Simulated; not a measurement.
# AlGaN2: the gap under strain

AlGaN2, P-4m2, a = 3.168 Å, c = 4.463 Å. The structure is a Materials Project entry; whether it is the stable form wasn't checked. The program: PBE, PAW, 420 eV, Γ-centred 8×8×6 mesh on 4 atoms, Gaussian smearing 0.02 eV; no spin polarisation. Series: biaxial strain in the a-b plane, c and atoms relaxed; x is the strain in per cent. The gap is sought over the whole zone.

```
x (%) gap y (eV)
 -6.0           ?
 -4.0       2.798
 -2.0       2.726
  0.0       2.645
  2.0       2.560
  4.0       2.399
  6.0       2.189
```

Task: Fit y = E0 + c1 x + c2 x² to the other rows, give the deformation potential for this strain, and predict the missing gap.

Result: Least squares on the rows shown. y = 2.6597 − 0.049711 x − 0.0045089 x². The deformation potential is 100 c1 = -4.97 eV per unit strain. The two rows next to zero alone give -4.14 eV per unit strain, the better figure for small strains. With a term in x³ added, the coefficient of x becomes -0.04143, 17 % less, which shows how far this figure hangs on the form. At x = -6.0 the fit asked for gives 2.796 eV. The run gave 2.854 eV, so the fit is 0.058 eV too low, 8.7 % of the span of the series, against an rms of 0.014 eV on the fitted rows. The row lies outside the fitted range. With a term in x³ added, a fit to the same known rows predicts 2.893 eV, a smaller miss on the other side. Also, the valence top alone changes its slope among the fitted rows, as when another band takes over that edge, which can bend the series. The parabola turns at x = -5.5, between the two outer rows, which can neither show nor exclude a turn there.

Semilocal functionals give gaps under the measured ones; changes of the gap mostly carry over better.

Time and hardware: 14 of the runs behind this (inputs of 4 atoms) took 2 to 32 s of wall time each (median 10 s), on one thread of Arm Neoverse V2 or Intel Xeon 6975P-C (Granite Rapids). Among them: PBE single point, 2 s; PBE cell relaxation (6 runs), 26 to 32 s each. Launch command: `dft run input.yaml --threads 1 --pin off --max-ram 2560MiB --backend cpu --events-out ev --progress --plain --runs-dir out`. This isn't a like-for-like benchmark. The hosts were shared, so the times are rough. The program was a development build.
